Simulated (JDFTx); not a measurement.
Input of a JDFTx 1.7.0 (patched build) run:

The input HfB.in:

```
lattice \
    0.0000000000     4.3652673479     4.3652673479 \
    4.3652673479     0.0000000000     4.3652673479 \
    4.3652673479     4.3652673479     0.0000000000
coords-type Lattice
ion Hf     0.4967940000     0.5114140000     0.5084570000 1
ion B     -0.0096450000    -0.0053920000    -0.0071830000 1

ion-species pseudo/Hf.upf
ion-species pseudo/B.upf
elec-cutoff 38
elec-ex-corr gga-PBE
kpoint-folding 10 10 10
elec-smearing Fermi 0.0018374661
elec-n-bands 13
electronic-SCF nIterations 100 energyDiffThreshold 1e-08
electronic-minimize nIterations 30 energyDiffThreshold 1e-7
converge-empty-states yes
forces-output-coords Cartesian

dump-name run.$VAR
dump End Ecomponents EigStats BandEigs Kpoints Forces Stress
```

Potentials or basis: PseudoDojo-SR-PBE-0.5-standard.

The run is started by

```bash
$ jdftx -c 1 -i HfB.in -o HfB.out
```

Predict the band gap on the k mesh.

none (metal or under the smearing width).

What does it give for the pressure?

31.4 GPa.

Forces in eV/Å, atoms in the order of the input:
```
Hf  -0.829 -0.559 -0.589
B    0.829  0.559  0.589
```

Caveat: forces may be off by hundredths of an eV/Å. Spin-orbit coupling is left out, which matters for the levels of Hf.

Cost: the PBE single point behind this (2 atoms in its input) took 7.3 min of wall time on one thread of Arm Neoverse V2. The host was shared, so the time is rough.
